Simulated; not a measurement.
Crystal: SiB6.

```
Si B
1.0
     4.13000    0.00000    0.00000
     0.00000    4.13000    0.00000
     0.00000    0.00000    4.13000
Si B
1 6
Direct
  0.00000 0.00000 0.00000
  0.50000 0.50000 0.79000
  0.50000 0.50000 0.21000
  0.50000 0.79000 0.50000
  0.79000 0.50000 0.50000
  0.50000 0.21000 0.50000
  0.21000 0.50000 0.50000
```

```yaml
Program: an electronic-structure code
Task: relaxation of cell and atoms
Functional: PBE
Potentials_or_basis: built-in PAW
Cutoff: "420 eV (not typed: the program's choice for these potentials)"
k_mesh: 7 × 7 × 7
Occupations: fermi-dirac, width 0.05 eV
Spin: no spin polarisation
```

At the start: volume 10.06 Å³/atom.

Question: Where does the relaxation end?

Answer: It ends after 6 steps and the volume is 10.09 Å³/atom (+0.2 %); space group Pm-3m (No. 221, to 0.05 Å).

Step by step:
| step | energy change (eV) | largest force (eV/Å) | volume (Å³) |
| --- | --- | --- | --- |
| 1 | 0.0000 | 2.6659 | 70.44 |
| 2 | -0.2336 | 1.3941 | 69.45 |
| 3 | -0.3259 | 0.0088 | 70.37 |
| 4 | -0.3258 | 0.0109 | 70.64 |
| 5 | -0.3259 | 0.0001 | 70.60 |
| 6 | -0.3262 | 0.0002 | 70.60 |

Final structure:
```yaml
crystal:
  lattice:
    - [4.13295, 0.00000, 0.00000]
    - [0.00000, 4.13295, 0.00000]
    - [0.00000, 0.00000, 4.13295]
  atoms:
    - { symbol: Si, position: [0.00000, 0.00000, 0.00000] }
    - { symbol: B, position: [0.50000, 0.50000, 0.79981] }
    - { symbol: B, position: [0.50000, 0.50000, 0.20019] }
    - { symbol: B, position: [0.50000, 0.79981, 0.50000] }
    - { symbol: B, position: [0.79981, 0.50000, 0.50000] }
    - { symbol: B, position: [0.50000, 0.20019, 0.50000] }
    - { symbol: B, position: [0.20019, 0.50000, 0.50000] }
```

Caveat: the plane-wave basis is chosen anew once the cell has moved, so the energies of steps on either side of that aren't comparable.

The PBE cell relaxation behind this (7 atoms in its input) took 3.7 s (wall time) on 4 threads of Arm Neoverse V1, with a peak memory of 0.36 GiB. Launch command: `dft run input.yaml --threads 4 --pin off --max-ram 11264MiB --backend cpu --events-out ev --progress --plain --runs-dir out`. The host was shared with other jobs. The program was a development build.
